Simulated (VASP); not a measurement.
Here is a VASP 6.6.1 calculation.

Contents of INCAR:

```
PREC = Accurate
ENCUT = 900
EDIFF = 1E-7
ISMEAR = 0
SIGMA = 0.1
LREAL = False
LASPH = True
NELM = 80
ALGO = Fast
ISIF = 2
LWAVE = False
LCHARG = False
GGA = PS
NBANDS = 34
```

The input KPOINTS:

```
Automatic mesh
0
Gamma
  12 8 8
```

Contents of POSCAR:

```
CuF2
1.0
    3.1589200000      0.0000000000     -0.0882200000
    0.0000000000      4.6313200000      0.0000000000
   -2.7067800000      0.0000000000      4.6759300000
Cu F
2 4
Direct
    0.5000000000      0.5000000000      0.5000000000
    0.5000000000      0.0000000000      0.0000000000
    0.7603700000      0.2045800000      0.7931000000
    0.2396300000      0.7045800000      0.7069000000
    0.7603700000      0.2954200000      0.2931000000
    0.2396300000      0.7954200000      0.2069000000
```

Potentials or basis: VASP PAW PBE potentials, release 64 (Cu, F_h).

Run with:

```bash
$ cat potpaw_PBE.64/Cu/POTCAR potpaw_PBE.64/F_h/POTCAR > POTCAR
$ mpirun -np 1 vasp_std > vasp.out
```

(1) What does it give for the pressure?

(2) Estimate the band gap on the k mesh.

(3) Estimate the largest force.

Results:

(1) -0.7 GPa.

(2) none (metal or under the smearing width).

(3) 0.004 eV/Å.

Caveat: the cutoff is under 1.25 times the usual one of these potentials, so pressure, stress and relaxed cells hold a basis-set (Pulay) error; the PAW data sets were made with another functional, which shifts forces and pressure a little; the run has no spin polarisation; semilocal functionals often make such compounds metallic where correlation or magnetic order opens a gap, which also shifts bond lengths.

Run time: the PBEsol single point behind this (6 atoms in its input) needed 12 min (wall time) on one MPI rank of Intel Xeon 6975P-C (Granite Rapids). The host was shared with other jobs.
